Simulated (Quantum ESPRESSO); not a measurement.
Crystal: SrCrO3.

```
Sr Cr O
1.0
     3.89320    0.00000    0.00000
     0.00000    3.89320    0.00000
     0.00000    0.00000    3.89320
Sr Cr O
1 1 3
Direct
  0.50000 0.50000 0.50000
  0.00000 0.00000 0.00000
  0.00000 0.00000 0.50000
  0.00000 0.50000 0.00000
  0.50000 0.00000 0.00000
```

The cell comes from a database or a generator and needn't be the stable form of this composition.

```yaml
Program: Quantum ESPRESSO 7.5
Task: single point
Functional: PBE
Potentials_or_basis: SSSP 1.3 efficiency PBE
Cutoff: 748 eV
Density_cutoff: 5987 eV
k_mesh: 7 × 7 × 7
Occupations: fermi-dirac, width 0.05 eV
Spin: collinear spin, ferromagnetic start
Starting_moments: "[0.0, 3.0, 0.0, 0.0, 0.0] μB"
```

On this cell: pressure -6.2 GPa; largest force zero by symmetry; net moment 2.00 μB per cell; site moments Sr +0.00; Cr +1.64; O +0.01 μB; band gap on the k mesh none (metal or under the smearing width).

The same run follows on a disturbed copy (atoms moved at random, drawn with an rms of 0.05 Å):

```
Sr Cr O
1.0
     3.89320    0.00000    0.00000
     0.00000    3.89320    0.00000
     0.00000    0.00000    3.89320
Sr Cr O
1 1 3
Direct
  0.49802 0.50388 0.49744
  0.99190 0.98372 0.00008
  0.99550 0.99070 0.49853
  0.99598 0.50205 0.00402
  0.50019 0.00096 0.99794
```

Question: What changes?

Answer: The energy (extrapolated to zero smearing) moves by +1.6 meV/atom; pressure -5.7 GPa; largest force 0.217 eV/Å; net moment 2.00 μB per cell; site moments Sr +0.00; Cr +1.60; O +0.01 μB; band gap on the k mesh none (metal or under the smearing width).

Forces on the atoms (eV/Å):
```
Sr  -0.056 -0.207  0.031
Cr  -0.013  0.085 -0.005
O    0.076  0.159  0.066
O    0.067 -0.047 -0.089
O   -0.074  0.010 -0.003
```

Stress tensor (GPa, compression positive):
```
-5.79  0.09 -0.01
 0.09 -5.30  0.05
-0.01  0.05 -5.90
```

Caveats: a cell with one magnetic atom can't hold antiferromagnetic order, which such compounds often take; semilocal functionals often make such compounds metallic where correlation or magnetic order opens a gap, which also shifts bond lengths.

Cost: of two timed runs behind this (PBE single point; inputs of 5 atoms), the shorter took 37 s of wall time and the longer 3.7 min, on one thread of AMD EPYC 9R45 (Zen 5). Launch command: `OMP_NUM_THREADS=1 pw.x -in pw.in > pw.out`. The hosts were shared with other jobs.
